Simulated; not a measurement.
Crystal: Ga.

```
CELL_PARAMETERS angstrom
2.77842 0.00000 0.00000
0.00000 3.28161 0.00000
-1.34343 0.00000 3.99027
ATOMIC_POSITIONS crystal
Ga 0.13460 0.75000 0.77017
Ga 0.86540 0.25000 0.22983
```

This isn't the form of Ga at room conditions, which is orthorhombic.

Base run:

```yaml
Program: an electronic-structure code
Functional: PBEsol
Potentials_or_basis: all-electron LAPW, scalar-relativistic
Cutoff: 251 eV (chosen from the basis error)
Basis_error_allowed: 0.001 eV/atom
k_mesh: 10 × 8 × 7
Occupations: fermi-dirac, width 0.05 eV
Spin: no spin polarisation
```

Its results: pressure -0.6 GPa; largest force 0.072 eV/Å.

The run is repeated on the same cell with these changes: functional from PBEsol to r2SCAN. What comes out?

Pressure -0.1 GPa; largest force 0.054 eV/Å.

Wall times with 2 atoms in the input: PBEsol band structure, 18 s; r2SCAN band structure, 23 s. They ran on one thread of Intel Xeon 6975P-C (Granite Rapids). This isn't a like-for-like benchmark. The hosts were shared, and the program was a development build.
